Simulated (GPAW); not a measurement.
# InAs (P6_3mc) in GPAW: settings compared

Aim: see how the results for InAs move with the level of theory and the settings. Levels: BEEF-vdW, RPBE, BP86. Tasks: band structure.

Everything below comes from runs of GPAW 26.7.0. Logs are shortened: lines on timing, memory, paths and dates and some standing lists are left out, and cuts for length are marked. The log counts tension as positive stress, the text compression.

## 1. The structure

Symmetry: P6_3mc, No. 186, hexagonal system. Conventional cell: a = 4.311 Å, b = 4.311 Å, c = 7.089 Å, α = 90.00°, β = 90.00°, γ = 120.00°. In (site symmetry 3m) is surrounded by 4 As at 2.64 to 2.65 Å. Around As (site symmetry 3m) lie 4 In at 2.64 to 2.65 Å.

Measurements of this composition are mostly on another form, of space group No. 216.

## 2. Band structure, BEEF-vdW, spin-orbit coupling, no magnetisation

File run.py:

```python
import numpy as np
from ase.dft.bandgap import bandgap
from ase.io import read, write
from gpaw import GPAW, PW
from gpaw.spinorbit import soc_eigenstates

atoms = read('InAs.cif')

calc = GPAW(mode=PW(600),
            xc={'name': 'BEEF-vdW', 'backend': 'libvdwxc'},
            kpts={'size': (5, 5, 3), 'gamma': True},
            occupations={'name': 'fermi-dirac', 'width': 0.05},
            nbands=31,
            convergence={'density': 1e-05, 'energy': 1e-05},
            maxiter=150,
            txt='gpaw.txt')
atoms.calc = calc
energy = atoms.get_potential_energy()
forces = atoms.get_forces()
calc.write('gs.gpw')
write('result.traj', atoms)
print(f'Energy: {energy:.6f} eV')
print('Forces (eV/A):')
print(forces.round(4))
print('Fermi level:', round(calc.get_fermi_level(), 4), 'eV')
print(f'Gap: {bandgap(calc)[0]:.4f} eV, direct: {bandgap(calc, direct=True)[0]:.4f} eV')

path = atoms.cell.bandpath('GMKGALHA,LM,KH', npoints=100, eps=1e-4)
bs_calc = calc.fixed_density(kpts=path, symmetry='off', nbands=52,
                             convergence={'bands': 'CBM+6.0', 'eigenstates': 1e-6}, txt='bands.txt')
bs = bs_calc.band_structure()
bs.write('bs.json')
print(f'Gap on the path: {bandgap(bs_calc)[0]:.4f} eV')

soc = soc_eigenstates(bs_calc, theta=0, phi=0)
np.savetxt('soc_bands.dat', soc.eigenvalues(), fmt='%.4f')
mesh = soc_eigenstates('gs.gpw', theta=0, phi=0)
np.savetxt('soc_mesh.dat', mesh.eigenvalues(), fmt='%.4f')
print('Fermi level with spin-orbit coupling:', round(mesh.fermi_level, 4), 'eV')
```

File InAs.cif:

```cif
data_InAs
_cell_length_a 4.31139970
_cell_length_b 4.31139970
_cell_length_c 7.08878558
_cell_angle_alpha 90.00000000
_cell_angle_beta 90.00000000
_cell_angle_gamma 120.00000000
_space_group_name_H-M_alt 'P1'
_space_group_name_Hall 'P 1'
_space_group_IT_number 1
loop_
_space_group_symop_operation_xyz
'x,y,z'
loop_
_atom_site_label
_atom_site_type_symbol
_atom_site_symmetry_multiplicity
_atom_site_Wyckoff_symbol
_atom_site_fract_x
_atom_site_fract_y
_atom_site_fract_z
_atom_site_occupancy
In1 In 1 a 0.3333333333 0.6666666667 0.0005881400 1
In2 In 1 a 0.6666666667 0.3333333333 0.5005881400 1
As1 As 1 a 0.3333333333 0.6666666667 0.3749118600 1
As2 As 1 a 0.6666666667 0.3333333333 0.8749118600 1
```

Potentials or basis: GPAW PAW data sets (gpaw-data 1.2.1), pw.

Launch:

```sh
$ OMP_NUM_THREADS=1 python run.py
```

gpaw.txt:

```text
__  _  _
 | _ |_)|_||  |
 |__||  | ||/\| - 26.7.0

Input parameters:
  mode=PW(ecut=600.0),
  convergence={'density': 1e-05, 'energy': 1e-05},
  kpts=MonkhorstPack(size=(5, 5, 3), gamma=True),
  maxiter=150,
  nbands=31,
  occupations=Occupations(name='fermi-dirac', width=0.05),
  xc=XC(name='BEEF-vdW', backend='libvdwxc')

Diagonalizing LCAO Hamiltonian
Converting LCAO to pw mode

            As

        As  In

        In

Atoms  # Å, Bohr magnetons
|   | symbol |         x |        y |        z |    initial magnetic moments |
|---|--------|-----------|----------|----------|-----------------------------|
| 0 |     In | -0.000000 | 2.489188 | 0.004169 | ( 0.0000,  0.0000,  0.0000) |
| 1 |     In |  2.155700 | 1.244594 | 3.548562 | ( 0.0000,  0.0000,  0.0000) |
| 2 |     As | -0.000000 | 2.489188 | 2.657670 | ( 0.0000,  0.0000,  0.0000) |
| 3 |     As |  2.155700 | 1.244594 | 6.202063 | ( 0.0000,  0.0000,  0.0000) |

Unit cell  # Å
| periodic |         x |        y |        z |  lengths |     angles |
|----------|-----------|----------|----------|----------|------------|
|      yes |  4.311400 | 0.000000 | 0.000000 | 4.311400 |  90.000000 |
|      yes | -2.155700 | 3.733782 | 0.000000 | 4.311400 |  90.000000 |
|      yes |  0.000000 | 0.000000 | 7.088786 | 7.088786 | 120.000000 |

Number of symmetries: 6
Symmetry operations  # r_c * U_cc + t_c -> r_c
|   | kind |            matrix            |
|---|------|------------------------------|
| 0 |  σ   |  1, 1, 0,  0,-1, 0,  0, 0, 1 |
| 1 |  E   |  1, 0, 0,  0, 1, 0,  0, 0, 1 |
| 2 |  C3  |  0, 1, 0, -1,-1, 0,  0, 0, 1 |
| 3 |  σ   |  0,-1, 0, -1, 0, 0,  0, 0, 1 |
| 4 |  σ   | -1, 0, 0,  1, 1, 0,  0, 0, 1 |
| 5 |  C3  | -1,-1, 0,  1, 0, 0,  0, 0, 1 |

BZ-sampling:
  Number of BZ points: 75
  Number of IBZ points: 12

  Monkhorst-Pack size: [5, 5, 3]
  Monkhorst-Pack shift: [0, 0, 0]

K-points  # in reciprocal-cell coordinates
|     |                                coordinates |     weight |
|-----|--------------------------------------------|------------|
|   0 | (  0.00000000,   0.00000000,   0.00000000) | 0.01333333 |
|   1 | (  0.00000000,   0.00000000,   0.33333333) | 0.02666667 |
|   2 | (  0.20000000,   0.00000000,  -0.33333333) | 0.08000000 |
|   3 | (  0.20000000,   0.00000000,   0.00000000) | 0.08000000 |
|   4 | (  0.20000000,   0.00000000,   0.33333333) | 0.08000000 |
|   5 | (  0.40000000,  -0.20000000,   0.00000000) | 0.08000000 |
|   6 | (  0.40000000,  -0.20000000,   0.33333333) | 0.16000000 |
|   7 | (  0.40000000,   0.00000000,  -0.33333333) | 0.08000000 |
|   8 | (  0.40000000,   0.00000000,   0.00000000) | 0.08000000 |
|   9 | (  0.40000000,   0.00000000,   0.33333333) | 0.08000000 |
| ... |                                            |            |
|  11 | (  0.40000000,   0.40000000,   0.33333333) | 0.16000000 |

Plane wave coefficients: 3823
Cutoff: 600.0 eV

Spin-components: 1 (collinear spins)
Bands:           31
Projectors:      22
Spin-degeneracy: 2
Datatype:        complex128

Parallelization:
  kpt:    1
  domain: 1
  band:   1

Density:
  Valence electrons: 36.0
  Components: 1
  Grid points: [25 25 42]
  Charge: 0.0  # |e|

Potential:
  Grid points: [25 25 42]

species:
  In:
    name:    Indium
    Z:       49.0
    valence: 13
    core:    36
    charge:  0.0  # [|e|]
    compensation charges:
      type: gauss
      rc: 0.36  # [Å]
      lmax: 2
    cutoffs:
      filter: 2.09  # [Å]
      core: 2.48  # [Å]
    projectors
    | kind |    occ | energy [eV] | rcut [Å] |
    |------|--------|-------------|----------|
    |   5s |  2.000 |      -8.203 |    1.185 |
    |   5p |  1.000 |      -2.521 |    1.244 |
    |   4d | 10.000 |     -18.629 |    1.148 |
    |    s |        |      19.008 |    1.185 |
    |    p |        |      24.691 |    1.244 |
    |    d |        |       8.583 |    1.148 |

    Using partial waves for In as LCAO basis

  As:
    name:    Arsenic
    Z:       33.0
    valence: 5
    core:    28
    charge:  0.0  # [|e|]
    compensation charges:
      type: gauss
      rc: 0.33  # [Å]
      lmax: 2
    cutoffs:
      filter: 1.87  # [Å]
      core: 2.96  # [Å]
    projectors
    | kind |    occ | energy [eV] | rcut [Å] |
    |------|--------|-------------|----------|
    |   4s |  2.000 |     -14.487 |    1.058 |
    |   4p |  3.000 |      -5.196 |    1.058 |
    |    s |        |      12.725 |    1.058 |
    |    p |        |      22.016 |    1.058 |
    |    d |        |       0.000 |    1.058 |

    Using partial waves for As as LCAO basis

Reference energy: -442956.786521  # eV

eigensolver:
  PPCG
  Converge bands: occupied
  niter=2

density mixing:
  MSR1-Mixer
  Pratt-step length: 0.05
  Maximum mixing coefficient: 0.75
  Old densities: 10
  SVD Regularization: 0.005
  Good broyden scale: 1.0
  Trust region scale: 1.0
  Backstep threshold: 4.0
  History deletion threshold: 6.0
  Fourier metric: weight=20.0, sigma=0.015

occupation numbers:
  Fermi-Dirac:
    width: 0.0500  # eV

poisson solver:
  ecut: 4800.0  # eV

xc functional:
  name: vdW-BEEF with libvdwxc
  Mode: serial
  Semilocal: BEEVDW with 2 nearest neighbor stencil
  Corresponding non-local functional: vdW-DF2
  Local blocksize: 50 x 50 x 84
  PAW datasets: PBE

convergence criteria:
- Maximum integral of absolute [dens]ity change: 1e-05 electrons / valence electron
- Maximum [total energy] change in last 3 cyles: 1e-05 eV / valence electron
- Maximum integral of absolute [eigenst]ate change: 4e-08 eV^2 / valence electron
maximum number of iterations: 150

SCF iterations
|iter     | |      energy | eigst |  dens |
|---------|-|-------------|-------|-------|
|iter:   1| | -498.995034 | -0.02 |       |
|iter:   2| | -498.916000 | -2.26 | -1.12 |
|iter:   3| | -498.622992 | -1.99 | -1.16 |
|iter:   4| | -498.629083 | -3.17 | -1.84 |
|iter:   5| | -498.630511 | -4.13 | -2.33 |
|iter:   6| | -498.630575 | -5.49 | -3.25 |
|iter:   7| | -498.630577c| -6.05 | -3.52 |
|iter:   8| | -498.630580c| -6.89 | -3.84 |
|iter:   9| | -498.630580c| -7.49c| -4.84 |
|iter:  10| | -498.630580c| -7.93c| -5.25c|

Converged in 10 steps
Energy contributions relative to reference atoms: (reference = -442956.786521)

Energy contributions:
  Kinetic:         104.178388
  Coulomb:         -96.317408
  Zero:              0.182501
  External:          0.000000
  Xc:             -506.672827
  Entropy:          -0.002465
  Spinorbit:         0.000000
  ----------------------------
  Free energy:    -498.631812
  Extrapolated:   -498.630580

dipole moment: (-0.000013, -0.000005, -19.922385)  # |e|*Ang

Fermi level: 4.441
Eigenvalues  # (at kpt = [0.000, 0.000, 0.000])
| band index |      eig [eV] | occ [0-2] |
|------------|---------------|-----------|
|          0 |       -10.377 |     2.000 |
|        ... |               |           |
|         11 |        -5.906 |     2.000 |
|         12 |        -1.147 |     2.000 |
|         13 |         3.445 |     2.000 |
|         14 |         3.445 |     2.000 |
|         15 |         4.165 |     1.992 |
|         16 |         4.340 |     1.763 |
[... 8 lines left out ...]
|         25 |        11.703 |     0.000 |
|         26 |        11.994 |     0.000 |
|        ... |               |           |
|         30 |        13.943 |     0.000 |

No gap
No difference between direct/indirect transitions

Forces  # eV/Ang
|        x |        y |        z |
|----------|----------|----------|
|  0.00000 | -0.00000 |  0.03429 |  # In   0
|  0.00000 |  0.00000 |  0.03409 |  # In   1
|  0.00000 | -0.00000 | -0.03383 |  # As   2
| -0.00000 |  0.00000 | -0.03371 |  # As   3

# Writing to gs.gpw (mode='')
```

bands.txt:

```text
Diagonalizing LCAO Hamiltonian
Converting LCAO to pw mode
convergence criteria:
- Maximum integral of absolute [eigenst]ate change: 1e-06 eV^2 / valence electron
maximum number of iterations: 150

SCF iterations
|iter     | |      energy | eigst |  dens |
|---------|-|-------------|-------|-------|
[... 107 lines left out ...]
         [0.33333333, 0.33333333, 0.0625    ],
         [0.33333333, 0.33333333, 0.125     ],
         [0.33333333, 0.33333333, 0.1875    ],
         [0.33333333, 0.33333333, 0.25      ],
         [0.33333333, 0.33333333, 0.3125    ],
         [0.33333333, 0.33333333, 0.375     ],
         [0.33333333, 0.33333333, 0.4375    ],
         [0.33333333, 0.33333333, 0.5       ]])),
  maxiter=150,
  nbands=52,
  occupations=Occupations(name='fermi-dirac', width=0.05),
  symmetry=Symmetry(point_group=False, time_reversal=False),
  xc=XC(name='BEEF-vdW', backend='libvdwxc')
```

It took 100 s on 1 thread of Intel Xeon 6975P-C (Granite Rapids), shared host; peak memory 0.73 GiB.

Results:

```yaml
Free_energy: -498.6318 eV
Largest_force: 0.034 eV/Å
Band_gap_on_the_k_mesh: 0.06 eV, direct
Band_gap_along_the_path: 0.02 eV, indirect (least direct gap 0.06 eV)
```

Forces in eV/Å, atoms in the order of the input:
```
In   0.000  0.000  0.034
In   0.000  0.000  0.034
As   0.000  0.000 -0.034
As   0.000  0.000 -0.034
```

Levels at the corners of the path, in eV from the valence-band top:
| point | band 34 | band 35 | band 36 | band 37 | band 38 | band 39 |
| --- | --- | --- | --- | --- | --- | --- |
| Γ | -0.33 | -0.04 | -0.04 | 0.02 | 0.02 | 0.67 |
| M | -1.96 | -1.06 | -1.06 | 1.59 | 1.59 | 2.01 |
| K | -2.53 | -2.26 | -2.26 | 2.51 | 2.51 | 3.78 |
| Γ | -0.33 | -0.04 | -0.04 | 0.02 | 0.02 | 0.67 |
| A | -0.52 | -0.52 | -0.52 | 1.19 | 1.19 | 1.19 |
| L | -1.75 | -1.75 | -1.75 | 1.35 | 1.35 | 1.35 |
| H | -1.54 | -1.48 | -1.48 | 2.04 | 2.04 | 2.12 |
| A | -0.52 | -0.52 | -0.52 | 1.19 | 1.19 | 1.19 |
| L | -1.75 | -1.75 | -1.75 | 1.35 | 1.35 | 1.35 |
| M | -1.96 | -1.06 | -1.06 | 1.59 | 1.59 | 2.01 |
| K | -2.53 | -2.26 | -2.26 | 2.51 | 2.51 | 3.78 |
| H | -1.54 | -1.48 | -1.48 | 2.04 | 2.04 | 2.12 |

Caveat: spin-orbit coupling was added after a scalar SCF, so levels and gaps hold it while energy, forces, pressure and moments don't; this program's spin-orbit splittings come out too wide for heavy elements; the PAW data sets were made with another functional, which shifts forces and pressure a little.

(Part 1 of 2 ends here.)
